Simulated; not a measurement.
# WN2 (P-6m2): a series of runs

The runs below take WN2 through single point, equation of state, with PBEsol.

Everything below comes from runs of the program. Logs are shortened: lines on timing, memory, paths and dates and some standing lists are left out, and cuts for length are marked.

## Step 1: The structure

Symmetry: P-6m2, No. 187, hexagonal system. Conventional cell: a = 2.916 Å, b = 2.916 Å, c = 3.901 Å, α = 90.00°, β = 90.00°, γ = 120.00°. Around W (site symmetry -6m2) lie 6 N at 2.09 Å. N (site symmetry 3m) is surrounded by 1 N at 1.42 Å.

The cell comes from a database or a generator and needn't be the stable form of this composition.

## Step 2: Single point, PBEsol, 9.00 Å³/atom (volume scaled by 0.94)

input.yaml reads:

```yaml
crystal:
  lattice:
    - [2.8568764101, 0.0, 0.0]
    - [-1.428438205, 2.4741275465, 0.0]
    - [0.0, 0.0, 3.8214719205]
  atoms:
    - { symbol: W, position: [0.6666666667, 0.3333333333, 0.5] }
    - { symbol: "N", position: [0.0, 0.0, 0.18175096] }
    - { symbol: "N", position: [0.0, 0.0, 0.81824904] }
kpoints:
  mp_grid: { grid: [10, 10, 7] }
scf:
  occupations: { method: fermi_dirac, width: 0.05 }
hamiltonian:
  xc: pbesol
  pseudopotentials: { kind: all_electron, lapw: { basis_error: 0.002 } }
output:
  forces: true
  stress: true
  eigenvalues: true
```

Potentials or basis: all-electron LAPW, scalar-relativistic.

Run with:

```sh
> dft run input.yaml --threads 2 --pin off --max-ram 6144MiB --backend cpu --events-out ev --progress --plain --runs-dir out
```

Log:

```text
Warning: RAYON_NUM_THREADS=2 ignored (pool sized by the plan → 2); use --threads N
LAPW: plane waves up to 12.261 Å⁻¹, error target 2.0e-3 eV per atom; small_component_spin mean_spin; N in spheres of 0.695 Å, 7 of its electrons in bands, Dirac shells []; W in spheres of 1.021 Å, 46 of its electrons in bands, Dirac shells [] (how accurate: hamiltonian.pseudopotentials.lapw.basis_error, Limitations)
Engine: dft, x86_64-unknown-linux-gnu
Pseudopotentials: kind: all_electron
Pseudopotential: W, LAPW, valence charge 46, lapw/all_electron/scalar/gaussian/W, Koelling and Harmon's equation, gaussian nucleus
Pseudopotential: N, LAPW, valence charge 7, lapw/all_electron/scalar/gaussian/N, Koelling and Harmon's equation, gaussian nucleus
Functional definition: PBEsol
  exchange = pbesol_x
  correlation = pbesol_c
Crystal: 3 atoms, lattice volume = 27.011 Å³
Basis set: ecut = 572.7278494625435 eV, 855 PW (Γ), exchange–correlation at level 2
Bands: 36, of which v1, the nominal top of the filled ones, is band 30 counted from 1 (29 counted from 0)
Symmetry: 12 space group operations
Space group: P-6m2 (ITA 187), of the structure as read, at distance tolerance 3.0e-5 Å
k-points: 56 of 700 (time reversal used)
Non-local potential: W, projectors of the file, none
Non-local potential: N, projectors of the file, none
Initial density: superposition of atomic densities (chi_scale 0.1, normalization cell, long waves kept (reshape's long-wave potential 0.00 eV rms))
Initial wavefunctions: plane waves of lowest kinetic energy (no species holds an atomic orbital)
Functional: x = pbesol(κ = 0.804, μ = 0.12345679012345678), c = pbesol(β = 0.046)
iter 1 solved again at ethr=9.01e-3 eV; its pass at ethr=1.00e-1 eV (dr2=5.41e0 eV) is discarded
SCF iter   1: F=—  HF=-442046.237749 eV  |F-HF|=—  |Δ(HF+E_count)|=         —  Δρ=1.42e-1  dr2=5.41e0  ethr=9.01e-3  ⟨swp⟩=2.0  Hψ=13225  notcnv=0
preconditioner: auto → Resta (q_TF=auto, 3.116 Å⁻¹)  ε∞=3.6  [insulator: Δε(μ)=1.676 eV  Ē_g=26.616 eV  σ=0.050 eV  W_gap=1.00  n_scr=20 (ndim 8)  ℏωp=42.9 eV  f_vac=0.008  D(μ)=0.00/eV (n_scr^D=0)  ε∞_Penn≈3.6]
iter 2 solved again at ethr=7.64e-4 eV; its pass at ethr=9.01e-3 eV (dr2=4.58e-1 eV) is discarded
SCF iter   2: F=—  HF=-442044.721896 eV  |F-HF|=—  |Δ(HF+E_count)|=    1.52e0  Δρ=4.02e-2  dr2=4.58e-1  ethr=7.64e-4  ⟨swp⟩=2.0  Hψ=10382  notcnv=0
SCF iter   3: F=—  HF=-442044.608021 eV  |F-HF|=—  |Δ(HF+E_count)|=   1.14e-1  Δρ=2.85e-2  dr2=1.81e-1  ethr=7.64e-4  ⟨swp⟩=2.8  Hψ=5824  notcnv=0
SCF iter   4: F=—  HF=-442044.582082 eV  |F-HF|=—  |Δ(HF+E_count)|=         —  Δρ=7.81e-3  dr2=1.80e-2  ethr=3.02e-4  ⟨swp⟩=3.0  Hψ=5950  notcnv=0
the basis was enlarged: its passes take 103.9 KiB over the memory plan, 2 of 2 planned eigensolver slots
SCF iter   5: F=—  HF=-442044.563428 eV  |F-HF|=—  |Δ(HF+E_count)|=   1.87e-2  Δρ=2.97e-3  dr2=2.04e-3  ethr=3.00e-5  ⟨swp⟩=3.0  Hψ=6078  notcnv=0
SCF iter   6: F=—  HF=-442044.563869 eV  |F-HF|=—  |Δ(HF+E_count)|=   4.41e-4  Δρ=7.82e-4  dr2=1.36e-4  ethr=3.40e-6  ⟨swp⟩=3.0  Hψ=5550  notcnv=0
SCF iter   7: F=—  HF=-442044.563972 eV  |F-HF|=—  |Δ(HF+E_count)|=   1.03e-4  Δρ=2.29e-4  dr2=1.02e-5  ethr=2.27e-7  ⟨swp⟩=3.0  Hψ=5651  notcnv=0
SCF iter   8: F=—  HF=-442044.563984 eV  |F-HF|=—  |Δ(HF+E_count)|=   1.19e-5  Δρ=3.84e-5  dr2=2.65e-7  ethr=1.71e-8  ⟨swp⟩=3.0  Hψ=5768  notcnv=0
SCF iter   9: F=-442044.563984 eV  HF=-442044.563984 eV  |F-HF|=2.39e-8  |Δ(HF+E_count)|=   3.36e-7  Δρ=9.94e-6  dr2=3.31e-8  ethr=4.42e-10  ⟨swp⟩=3.0  Hψ=5768  notcnv=0
SCF 1 converged in 9 iterations: F = -442044.563984 eV  dr2 = 3.31e-8
SCF converged after 9 iterations
Free energy (F): -442044.563984 eV
Harris-Foulkes:  -442044.563984 eV  (|F-HF|=2.39e-8)
Internal energy: -442044.563984 eV  (E = F + TS)
E sigma→0 (E₀):  -442044.563984 eV
Fermi energy:    23.453692 eV
--- Per-component energies (eV) ---
  E_band       = -7021.515077
  E_kinetic    = 494668.125365
  E_xc         = -9070.162446
  E_electrostatic = -927642.526903  (all electrons and nuclei)
  E_smearing   = -0.000000  (= −TS)
  E_closure    = 0.000000  (closes the sum)
  E_atoms      = -442013.696483  (free atoms, spherical and without spin; not in F)
  Σ components = -442044.563984   (vs F -442044.563984, Δ=0.00e0)
  Basis errors (estimates in eV, not in F): energy 1.0e-3 per atom: plane waves 9.6e-4 (5.9e-4 summed), levels above the bands 1.1e-79, relativity 8.7e-8, radial functions 8.9e-5, core shells 1.8e-10; eigenvalues (radial functions only) 6.2e-6; not estimated: angular momenta, meshes, grids; target (lapw.basis_error) 2.0e-3; muffin-tin radii N 0.695 Å, W 1.021 Å
--- Forces (eV/Å), atoms counted from 1 ---
  atom   1  W      0.00000000     0.00000000     0.00000000
  atom   2  N      0.00000000     0.00000000    -0.23895867
  atom   3  N     -0.00000000     0.00000000     0.23895867
  max |Σ_I F_I| component: 9.95e-17 eV/Å
--- Stress (GPa, compression-positive) ---
       16.908920       0.000000      -0.000000
       -0.000000      16.908920       0.000000
       -0.000000       0.000000      25.416990
  P = ⅓ Tr σ = 19.7449 GPa (197.449 kbar)
--- Band table (eV; the first three rows and the last of 56) ---
  k-point 0: bands = ["-540.9587", "-395.1759", "-395.1759", "-395.1192", "-353.7805", "-353.7788", "-210.4724", "-210.4724", "-210.4511", "-210.4511", "-210.3877", "-51.7175", "-16.0549", "-15.7228", "-15.7228", "-5.9029", "-5.8642", "-5.8642", "-5.8392", "-5.7881", "-5.7881", "-5.7812", "1.5185", "10.9386", "11.0451", "16.3762", "16.3762", "20.6274", "20.6274", "21.5774", "24.2853", "24.2853", "26.4985", "27.4323", "27.4323", "31.8376"]
  k-point 1: bands = ["-540.9587", "-395.1759", "-395.1759", "-395.1192", "-353.7805", "-353.7788", "-210.4724", "-210.4724", "-210.4511", "-210.4511", "-210.3877", "-51.7174", "-16.0653", "-15.7224", "-15.7224", "-5.9028", "-5.8643", "-5.8643", "-5.8392", "-5.7880", "-5.7880", "-5.7814", "1.6870", "9.2046", "12.9162", "16.4943", "16.4943", "20.1560", "20.1560", "21.4187", "24.7215", "24.7215", "26.5843", "27.3754", "27.3754", "31.3931"]
  k-point 2: bands = ["-540.9587", "-395.1759", "-395.1759", "-395.1192", "-353.7805", "-353.7788", "-210.4724", "-210.4724", "-210.4511", "-210.4511", "-210.3877", "-51.7171", "-16.0886", "-15.7215", "-15.7215", "-5.9025", "-5.8646", "-5.8646", "-5.8392", "-5.7877", "-5.7877", "-5.7819", "2.1285", "7.6780", "14.8712", "16.8391", "16.8391", "19.2375", "19.2375", "20.7803", "25.3257", "25.3257", "26.9803", "27.4598", "27.4598", "30.4946"]
  k-point 55: bands = ["-540.9587", "-395.1759", "-395.1759", "-395.1192", "-353.7805", "-353.7788", "-210.4724", "-210.4724", "-210.4511", "-210.4511", "-210.3876", "-51.6298", "-16.5653", "-16.3211", "-15.8509", "-5.8829", "-5.8664", "-5.8583", "-5.8524", "-5.8023", "-5.7989", "-5.7638", "3.0646", "9.1378", "13.5146", "14.9238", "16.2139", "18.4266", "19.7245", "22.5968", "24.3866", "25.6477", "27.7441", "28.9162", "32.3355", "34.1662"]
```

Run time: 35 s. Hardware: 2 threads of AMD EPYC 7R43 (Zen 3), shared host; peak memory 0.45 GiB.

Results:

| Property | Result |
| --- | --- |
| Free energy | -442044.5640 eV |
| Pressure | 19.7 GPa |
| Largest force | 0.239 eV/Å |
| Band gap on the k mesh | 1.69 eV, indirect (least direct gap 1.79 eV) |

Caveat: spin-orbit coupling is left out, which moves the levels of the heavy elements; an odd mesh through Γ misses points on the zone boundary, where band edges often lie.

## Step 3: Single point, PBEsol, 9.20 Å³/atom (volume scaled by 0.96)

input.yaml, as its differences from that of step 2:

```diff
@@ -2,5 +2,5 @@
   lattice:
-    - [2.8568764101, 0.0, 0.0]
-    - [-1.428438205, 2.4741275465, 0.0]
-    - [0.0, 0.0, 3.8214719205]
+    - [2.8769959209, 0.0, 0.0]
+    - [-1.4384979604, 2.491551554, 0.0]
+    - [0.0, 0.0, 3.8483845813]
   atoms:
```

Potentials or basis: all-electron LAPW, scalar-relativistic.

Run with:

```sh
> dft run input.yaml --threads 2 --pin off --max-ram 6144MiB --backend cpu --events-out ev --progress --plain --runs-dir out
```

Wall time 36 s (2 threads of AMD EPYC 7R43 (Zen 3), shared host); peak memory 0.45 GiB.

Results (log left out):

```yaml
Free_energy: -442044.6174 eV
Pressure: 10.2 GPa
Largest_force: 0.146 eV/Å
Band_gap_on_the_k_mesh: 1.66 eV, indirect (least direct gap 1.71 eV)
```

Caveat: spin-orbit coupling is left out, which moves the levels of the heavy elements; an odd mesh through Γ misses points on the zone boundary, where band edges often lie.

## Step 4: Single point, PBEsol, 9.39 Å³/atom (volume scaled by 0.98)

input.yaml, as its differences from that of step 3:

```diff
@@ -2,5 +2,5 @@
   lattice:
-    - [2.8769959209, 0.0, 0.0]
-    - [-1.4384979604, 2.491551554, 0.0]
-    - [0.0, 0.0, 3.8483845813]
+    - [2.8968378991, 0.0, 0.0]
+    - [-1.4484189495, 2.5087352112, 0.0]
+    - [0.0, 0.0, 3.8749260033]
   atoms:
```

Run with:

```sh
> dft run input.yaml --threads 2 --pin off --max-ram 6144MiB --backend cpu --events-out ev --progress --plain --runs-dir out
```

Run time: 34 s. Hardware: 2 threads of AMD EPYC 7R43 (Zen 3), shared host; peak memory 0.47 GiB.

The run converged. Its results:

- Free energy: -442044.6384 eV
- Pressure: 1.7 GPa
- Largest force: 0.059 eV/Å
- Band gap on the k mesh: 1.63 eV, indirect (least direct gap 1.64 eV)

Caveat: spin-orbit coupling is left out, which moves the levels of the heavy elements; an odd mesh through Γ misses points on the zone boundary, where band edges often lie.

## Step 5: Single point, PBEsol, 9.58 Å³/atom

input.yaml, as its differences from that of step 4:

```diff
@@ -2,5 +2,5 @@
   lattice:
-    - [2.8968378991, 0.0, 0.0]
-    - [-1.4484189495, 2.5087352112, 0.0]
-    - [0.0, 0.0, 3.8749260033]
+    - [2.9164117219, 0.0, 0.0]
+    - [-1.4582058609, 2.525686639, 0.0]
+    - [0.0, 0.0, 3.90110873]
   atoms:
```

Run with:

```sh
> dft run input.yaml --threads 2 --pin off --max-ram 6144MiB --backend cpu --events-out ev --progress --plain --runs-dir out
```

Wall time 34 s (2 threads of AMD EPYC 7R43 (Zen 3), shared host); peak memory 0.47 GiB.

Results (log left out):

- Free energy: -442044.6305 eV
- Pressure: -6.0 GPa
- Largest force: 0.020 eV/Å
- Band gap on the k mesh: 1.57 eV, direct

Caveat: spin-orbit coupling is left out, which moves the levels of the heavy elements; an odd mesh through Γ misses points on the zone boundary, where band edges often lie.

## Step 6: Single point, PBEsol, 9.77 Å³/atom (volume scaled by 1.02)

input.yaml, as its differences from that of step 5:

```diff
@@ -2,5 +2,5 @@
   lattice:
-    - [2.9164117219, 0.0, 0.0]
-    - [-1.4582058609, 2.525686639, 0.0]
-    - [0.0, 0.0, 3.90110873]
+    - [2.9357262697, 0.0, 0.0]
+    - [-1.4678631348, 2.542413528, 0.0]
+    - [0.0, 0.0, 3.9269446401]
   atoms:
```

Potentials or basis: all-electron LAPW, scalar-relativistic.

Run with:

```sh
> dft run input.yaml --threads 2 --pin off --max-ram 6144MiB --backend cpu --events-out ev --progress --plain --runs-dir out
```

Run time: 35 s. Hardware: 2 threads of AMD EPYC 7R43 (Zen 3), shared host; peak memory 0.46 GiB.

It converged, with:

```yaml
Free_energy: -442044.5964 eV
Pressure: -12.9 GPa
Largest_force: 0.093 eV/Å
Band_gap_on_the_k_mesh: 1.50 eV, direct
```

Caveat: spin-orbit coupling is left out, which moves the levels of the heavy elements; an odd mesh through Γ misses points on the zone boundary, where band edges often lie.

## Step 7: Single point, PBEsol, 9.96 Å³/atom (volume scaled by 1.04)

input.yaml, as its differences from that of step 6:

```diff
@@ -2,5 +2,5 @@
   lattice:
-    - [2.9357262697, 0.0, 0.0]
-    - [-1.4678631348, 2.542413528, 0.0]
-    - [0.0, 0.0, 3.9269446401]
+    - [2.9547899615, 0.0, 0.0]
+    - [-1.4773949807, 2.5589231694, 0.0]
+    - [0.0, 0.0, 3.9524449951]
   atoms:
```

Run with:

```sh
> dft run input.yaml --threads 2 --pin off --max-ram 6144MiB --backend cpu --events-out ev --progress --plain --runs-dir out
```

Wall time 38 s (2 threads of AMD EPYC 7R43 (Zen 3), shared host); peak memory 0.47 GiB.

The run converged. Its results:

| Property | Result |
| --- | --- |
| Free energy | -442044.5391 eV |
| Pressure | -19.0 GPa |
| Largest force | 0.161 eV/Å |
| Band gap on the k mesh | 1.43 eV, direct |

Caveat: spin-orbit coupling is left out, which moves the levels of the heavy elements; an odd mesh through Γ misses points on the zone boundary, where band edges often lie.

## Step 8: Single point, PBEsol, 10.15 Å³/atom (volume scaled by 1.06)

input.yaml, as its differences from that of step 7:

```diff
@@ -2,5 +2,5 @@
   lattice:
-    - [2.9547899615, 0.0, 0.0]
-    - [-1.4773949807, 2.5589231694, 0.0]
-    - [0.0, 0.0, 3.9524449951]
+    - [2.9736107871, 0.0, 0.0]
+    - [-1.4868053935, 2.5752224825, 0.0]
+    - [0.0, 0.0, 3.9776204828]
   atoms:
```

Run with:

```sh
> dft run input.yaml --threads 2 --pin off --max-ram 6144MiB --backend cpu --events-out ev --progress --plain --runs-dir out
```

Wall time 37 s (2 threads of AMD EPYC 7R43 (Zen 3), shared host); peak memory 0.46 GiB.

The run converged. Its results:

- Free energy: -442044.4608 eV
- Pressure: -24.5 GPa
- Largest force: 0.224 eV/Å
- Band gap on the k mesh: 1.36 eV, direct

Caveat: spin-orbit coupling is left out, which moves the levels of the heavy elements; an odd mesh through Γ misses points on the zone boundary, where band edges often lie.

## Step 9: Equation of state, PBEsol

Potentials or basis: all-electron LAPW, scalar-relativistic.

No new run: the results of the series are fitted here.

What came out:

- Equilibrium volume: 9.43 Å³/atom
- Bulk modulus at fixed shape and positions: 389 GPa
- Pressure derivative of the bulk modulus: 4.4

Energy against volume, from the lowest point:
| volume (Å³/atom) | energy (meV/atom) |
| --- | --- |
| 9.004 | 24.82 |
| 9.195 | 7.02 |
| 9.387 | 0.00 |
| 9.578 | 2.66 |
| 9.770 | 14.00 |
| 9.962 | 33.12 |
| 10.153 | 59.21 |

Caveat: the cell was scaled at fixed shape and fractional positions, which overstates the stiffness of a crystal with free parameters, most of all of layers and chains.
